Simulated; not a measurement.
Rb3AuO: quadrupole couplings from first principles

```
CELL_PARAMETERS angstrom
5.50100 0.00000 0.00000
0.00000 5.50100 0.00000
0.00000 0.00000 5.50100
ATOMIC_POSITIONS crystal
Rb 0.50000 0.50000 0.00000
Rb 0.00000 0.50000 0.50000
Rb 0.50000 0.00000 0.50000
Au 0.00000 0.00000 0.00000
O 0.50000 0.50000 0.50000
```

Atom numbers follow the list: Rb1, Rb2, Rb3, Au4, O5.

The cell is COD entry 1510260, as deposited and not checked against the literature; nothing was relaxed.

Levels of theory: DFT, PBE, all-electron PAW with datasets made for the crystal, scalar-relativistic; DFT, PBE, PAW with the program's default frozen-core files, scalar-relativistic.

For the crystal-made all-electron datasets (AE datasets): a Γ-centred 4×4×4 k mesh, Fermi–Dirac smearing of 0.02 eV, cutoff 240 eV (chosen by the program for this cell), no spin polarisation. PAW takes a cutoff of 420 eV at this cell. The runs share mesh, smearing and spin set-up.

Spin–orbit coupling is left out, which moves gradients at and beside heavy atoms by some per cent and at worst by a factor of two.

Vzz is the principal value of largest size of the traceless field-gradient tensor, in 10²¹ V/m², and η = (Vxx − Vyy)/Vzz with |Vzz| ≥ |Vyy| ≥ |Vxx|.

```
site  site symmetry  Vzz (η), AE datasets     Vzz (η), PAW
 Rb1         4/mm.m                     ?                ?
 Au4           m-3m       0 (under 0.004)  0 (under 0.004)
  O5           m-3m       0 (under 0.004)  0 (under 0.004)
```

Question: Fill in "Vzz (η), PAW" for the row "Rb1".

Answer: -18.39 (η = 0.00).

Question: What belongs in the row "Rb1", column "Vzz (η), AE datasets"?

Answer: -18.10 (η = 0.00).

Time and hardware: of two timed runs behind this (inputs of 5 atoms), the shorter took 12 s of wall time and the longer 13 s, on 2 threads (processor not recorded). The program was a development build.
